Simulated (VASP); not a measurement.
Here is a VASP 6.6.1 calculation.

File INCAR:

```
SYSTEM = NbIr
PREC = Accurate ; ENCUT = 600
EDIFF = 1E-6 ; ISMEAR = -1
SIGMA = 0.05 ; LREAL = .FALSE.
LASPH = .TRUE. ; NELM = 60
ALGO = Fast ; ISIF = 3
LWAVE = .FALSE. ; LCHARG = .FALSE.
GGA = RE ; LUSE_VDW = .TRUE.
AGGAC = 0.0 ; IBRION = 2
NSW = 40 ; EDIFFG = -0.01
```

Contents of KPOINTS:

```
Automatic mesh
0
G
  9 9 7
  0 0 0
```

The input POSCAR:

```
NbIr
1.0
    2.8503474350      0.0000000000      0.0000000000
    0.0000000000      2.8503474350      0.0000000000
    0.0000000000      0.0000000000      3.8610000000
Ir Nb
1 1
Direct
    0.0000000000      0.0000000000      0.0000000000
    0.5000000000      0.5000000000      0.5000000000
```

Potentials or basis: VASP PAW PBE potentials, release 64 (Ir, Nb_sv).

Command:

```bash
$ cat potpaw_PBE.64/Ir/POTCAR potpaw_PBE.64/Nb_sv/POTCAR > POTCAR
$ mpirun -np 1 vasp_std > vasp.out
```

Q: Estimate the space group after relaxing (to 0.05 Å).

A: P4/mmm (No. 123).

Q: What does it give for the relaxed cell?

A: a = 2.898 Å, b = 2.898 Å, c = 3.943 Å, α = 90.00°, β = 90.00°, γ = 90.00°.

The path:
```csv
step,energy change (eV),largest force (eV/Å),pressure (GPa),volume (Å³)
1,0.0000,0.0000,14.74,31.37
2,0.3972,0.0000,-24.91,38.39
3,-0.0759,0.0000,-0.78,33.23
4,-0.0761,0.0000,-0.03,33.13
5,-0.0761,0.0000,0.17,33.09
6,-0.0761,0.0000,0.18,33.09
7,-0.0761,0.0000,0.16,33.09
8,-0.0762,0.0000,-0.12,33.13
9,-0.0762,0.0000,0.02,33.11
```

Caveat: the PAW data sets were made with another functional, which shifts forces and pressure a little. Spin-orbit coupling is left out, which matters for the levels of Ir.

Time and hardware: the vdW-DF cell relaxation behind this (2 atoms in its input) needed 4.7 min of wall time on one MPI rank of Intel Xeon Platinum 8488C (Sapphire Rapids). The host was shared with other jobs, which can slow a run.
